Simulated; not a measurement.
# A run on Si that went wrong

Someone meant to compute Si with PBE, plane waves and PAW and wrote this input.

```yaml
crystal:
  lattice:
    - [-3.3109, 3.3109, 3.3109]
    - [3.3109, -3.3109, 3.3109]
    - [3.3109, 3.3109, -3.3109]
  atoms:
    - { symbol: Si, position: [0.206, 0.206, 0.206] }
    - { symbol: Si, position: [0.5, 0.0, 0.294] }
    - { symbol: Si, position: [0.294, 0.5, 0.0] }
    - { symbol: Si, position: [0.0, 0.294, 0.5] }
    - { symbol: Si, position: [0.794, 0.794, 0.794] }
    - { symbol: Si, position: [0.5, 0.0, 0.706] }
    - { symbol: Si, position: [0.706, 0.5, 0.0] }
    - { symbol: Si, position: [0.0, 0.706, 0.5] }
basis:
  ecutwfc: 420
kpoints:
  mp_grid: { grid: [8, 8, 8] }
hamiltonian:
  xc: pbe
scf:
  occupations: { method: gaussian, width: 0.1 }
  max_iter: 1
output:
  forces: true
  stress: true
  eigenvalues: true
```

Command:

```bash
dft run input.yaml --threads 2 --pin off --max-ram 5120MiB --backend cpu --events-out ev --progress --plain --runs-dir out
```

The program printed (HF is the Harris–Foulkes energy, dr2 the density residual in eV):

```text
Pseudopotential: Si, paw, valence charge 4, recommended cutoff 420 eV (normal)
Crystal: 8 atoms, lattice volume = 145.177 Å³
Basis set: ecut = 420 eV, 2899 PW (Γ), exchange–correlation on 80×80×80 points (8 copies of the dense FFT grid, shifted against one another)
Bands: 24, of which v1, the nominal top of the filled ones, is band 16 counted from 1 (15 counted from 0)
Symmetry: 24 space group operations
Space group: Ia-3 (ITA 206), of the structure as read, at distance tolerance 5.3e-5 Å
k-points: 35 of 512
Initial density: superposition of atomic densities, corrected by the library's trained network
SCF iter   1: HF=-5085.203170 eV  Δρ=1.85e-3  dr2=6.56e-3
Error: did not converge after 1 iterations: dr2 = 6.56e-3 (threshold 1.00e-7), under the density mixer `msr1`, which `scf.mixing.algorithm: auto` chose by the deck's other keys (type `scf.mixing.algorithm: msr1` to keep it); raise `scf.max_iter`, which need not help a stalled SCF …
```

Task: Which fault does the input hold?
A. Two atoms' positions swapped
B. Lattice vectors in bohr read as angstrom
C. Too few SCF iterations allowed
D. Lattice vectors converted from bohr twice
E. A smearing that washes the moments out

Result: C. The limit came before the density residual met its threshold. The cure is a higher or no limit.

Fix:

```diff
 scf:
-  max_iter: 1
```

The mended run converges, with a largest force of 0.179 eV/Å, no gap.

The mended run took 14 s on 2 threads of AMD EPYC (Zen 3) (shared host), peak memory 0.46 GiB.

This form isn't the element's structure at ambient conditions.